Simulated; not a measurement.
# MnBr2: the effect of functional

MnBr2:

```
Br Mn
1.0
     3.79436    0.00000    0.00000
    -1.89718    3.28601    0.00000
     0.00000    0.00000    6.14846
Br Mn
2 1
Direct
  0.66667 0.33333 0.75000
  0.33333 0.66667 0.25000
  0.00000 0.00000 0.00000
```

The cell isn't the ideal one: volume scaled by 0.98.

Alike in all runs:

| Property | Result |
| --- | --- |
| Program | unnamed code |
| Task | single point |
| Potentials or basis | built-in PAW |
| k mesh | 8 × 8 × 5 |
| Occupations | fermi-dirac, width 0.05 eV |
| Spin | collinear spin, ferromagnetic start |
| Starting moments | [0.0, 0.0, 4.0] μB |

| functional | cutoff | gap on the mesh (eV) | pressure (GPa) | largest force (eV/Å) |
| --- | --- | --- | --- | --- |
| LDA | 420 eV (not typed: the program's choice for these potentials) | 1.03 | -2.7 | 0.44 |
| PBEsol | 420 eV (not typed: the program's choice for these potentials) | ? | ? | ? |
| r2SCAN | 500 eV (not typed: the program's choice for these potentials) | 2.44 | 1.6 | 0.12 |

Problem. What does the run with functional PBEsol give?

Solution. gap on the mesh 1.28 eV; pressure -0.5 GPa; largest force 0.29 eV/Å.

Caveats: odd divisions of the mesh miss points on the zone boundary, where band edges often lie, so the gap on the mesh can be too wide; the cell's inner coordinates are idealised or old, which leaves forces on the atoms; the PAW data sets come from PBE, with cores solved anew for the run's functional, which leaves a small shift of forces and pressure; this functional lacks dispersion, which binds the layers, so the pressure and a relaxed spacing across them are unreliable (some runs); the magnetic or orbital state may not be the lowest (some runs).

A k mesh can miss the band edges.

Runs at the PBE level aren't shown here.

Wall times with 3 atoms in the input: r2SCAN single point, 5.7 s on 2 threads of AMD EPYC 9R45 (Zen 5); PBEsol single point, 7.6 s on 2 threads of AMD EPYC 7R43 (Zen 3); LDA single point, 9.2 s on 2 threads of AMD EPYC 7R43 (Zen 3). Launch command: `dft run input.yaml --threads 2 --pin off --max-ram 5632MiB --backend cpu --events-out ev --progress --plain --runs-dir out`. The times give a sense of scale, and aren't a controlled comparison. The hosts were shared, and the program was a development build.
